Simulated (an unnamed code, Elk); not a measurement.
## Where the states of Ga lie

```xyz
2
Lattice="2.7784 0.0000 0.0000 0.0000 3.2816 0.0000 -1.3434 0.0000 3.9903" Properties=species:S:1:pos:R:3 pbc="T T T"
Ga    2.0957    0.8204    0.9171
Ga   -0.6607    2.4612    3.0732
```

Structure from Materials Project entry mp-10021 (possibly hypothetical), not relaxed further.

Method: DFT, PBE, all-electron APW+lo, Dirac cores, scalar-relativistic bands in Elk 11.2.3 with local patches.

Numerical set-up: a Γ-centred 11×9×7 k mesh, Fermi–Dirac smearing of 0.0272 eV, R·Kmax = 8 on the mean sphere radius, lmax = 10, no spin polarisation; the unnamed code's LAPW agrees with Elk's plain run of this crystal in finding no gap (where the two part, Elk's levels and gaps are left out).

States per eV and cell, averaged over 0.6 eV, from -11.9 to 6.4 eV, with energies (bin centres) from the Fermi level; empty bins are left out. The partial columns, the largest 4 alone, are parts inside the muffin-tin spheres by angular momentum, or the part between the spheres (interstitial), summed over atoms of an element.

```tsv
E (eV)	total	interstitial	Ga p	Ga s	Ga d
-11.7	0.00	0.00	0.00	0.00	0.00
-11.1	0.10	0.05	0.00	0.05	0.00
-10.5	0.22	0.10	0.01	0.11	0.00
-10.0	0.30	0.13	0.02	0.14	0.00
-9.4	0.36	0.16	0.03	0.17	0.00
-8.8	0.38	0.17	0.03	0.17	0.00
-8.2	0.42	0.18	0.04	0.18	0.01
-7.6	0.45	0.20	0.05	0.19	0.01
-7.1	0.50	0.21	0.06	0.21	0.01
-6.5	0.59	0.25	0.07	0.25	0.01
-5.9	0.63	0.26	0.08	0.28	0.02
-5.3	0.58	0.24	0.08	0.25	0.02
-4.8	0.58	0.23	0.09	0.23	0.02
-4.2	0.57	0.24	0.11	0.21	0.01
-3.6	0.57	0.24	0.13	0.18	0.01
-3.0	0.67	0.30	0.18	0.17	0.02
-2.4	0.66	0.31	0.21	0.12	0.02
-1.9	0.78	0.37	0.28	0.11	0.03
-1.3	0.83	0.39	0.30	0.11	0.03
-0.7	0.70	0.32	0.25	0.10	0.03
-0.1	0.69	0.31	0.24	0.11	0.03
0.5	0.73	0.33	0.24	0.12	0.04
1.0	0.83	0.37	0.27	0.15	0.05
1.6	0.95	0.43	0.33	0.14	0.06
2.2	1.02	0.46	0.37	0.12	0.06
2.8	0.85	0.38	0.32	0.09	0.05
3.3	0.85	0.38	0.33	0.08	0.06
3.9	0.88	0.38	0.34	0.09	0.06
4.5	0.85	0.37	0.33	0.08	0.06
5.1	0.95	0.42	0.36	0.08	0.08
5.7	0.97	0.43	0.36	0.08	0.09
6.2	0.98	0.44	0.36	0.07	0.09
```

Which of the resolved shells contributes most within 0.3 eV of the Fermi level?

Ga p, with 34 % of all states there; Ga s follows with 16 %.

Wall times with 2 atoms in the input: unnamed code, 98 s on one thread (processor not recorded). The unnamed code was a development build.
